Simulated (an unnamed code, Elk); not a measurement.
**Pt: a sweep of one setting**

```
Pt
1.0
     0.00000    1.95790    1.95790
     1.95790    0.00000    1.95790
     1.95790    1.95790    0.00000
Pt
1
Direct
  0.00000 0.00000 0.00000
```

The geometry is COD entry 9012957, unchecked; take it as a test cell. It is an old determination, and later ones may differ.

No spin–orbit coupling, which matters for the heavy atoms here.

Sphere radii of the base run: Pt 2.41 bohr.

Computed with DFT, PBE, all-electron APW+lo, Dirac cores, scalar-relativistic bands (Elk 11.2.3 with local patches).

Numerical set-up: a Γ-centred 13×13×13 k mesh, Fermi–Dirac smearing of 0.0816 eV, R·Kmax = 8 on the mean sphere radius, lmax = 10, no spin polarisation; the unnamed code's LAPW agrees with Elk's plain run of this crystal in finding no gap (where the two part, Elk's levels and gaps are left out). One setting is then changed at a time.

```
   lmaxo  free energy less the base's (meV/atom)  Pt 1s below the Fermi level (eV)  charge in the sphere of Pt (e)  loops  basis size at Γ
7 (base)                                     0.0                          78313.05                          76.193     18               97
       3                                     6.0                          78313.09                          76.191     18               97
       5                                     5.2                          78313.05                          76.189     18               97
       9                                    -0.4                          78313.05                          76.194     18               97
```

Wall-clock times: unnamed code, 28 s, on one thread of Arm Neoverse V1 or Arm Neoverse V2 (where recorded). Time covers all that its run computed. Some hosts were shared, and the unnamed code was a development build.
